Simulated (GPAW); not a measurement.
SnAs in GPAW: convergence with grid spacing (A)

The system is SnAs.

```
Sn As
1.0
     0.00000    2.84050    2.84050
     2.84050    0.00000    2.84050
     2.84050    2.84050    0.00000
Sn As
1 1
Cartesian
  0.0000 0.0000 0.0000
  2.8405 2.8405 2.8405
```

* Program: GPAW 26.7.0
* Task: convergence study
* Functional: PBE
* Potentials or basis: GPAW PAW data sets (gpaw-data 1.2.1)
* Basis: fd
* Grid spacing: 0.26 Å
* k mesh: 8 × 8 × 8
* Occupations: fermi-dirac, width 0.05 eV
* Spin: no spin polarisation

These are the settings of the first run; the series varies grid spacing (A), with any setting tied to it.

Hardware: 1 thread of AMD EPYC 9R45 96-Core Processor (Zen 5), with other jobs on the host.

```
grid spacing (A)  energy less the tightest run, at zero smearing (meV/atom)  SCF cycles  CPU time (s)  peak memory (GiB)
            0.26                                                    -278.97           9             5               0.15
            0.23                                                     -56.52           9            10               0.19
             0.2                                                     -56.52           9            10               0.19
            0.18                                                     -13.77          10            19               0.27
            0.16                                                     -13.77          10            19               0.27
            0.14                                                      -3.48          10            32               0.38
            0.12                                                       0.00          10            49               0.53
```

Not settled before the last step: the energy (to 1 meV/atom). The tightest run that finished is the yardstick and may itself not be fully converged.
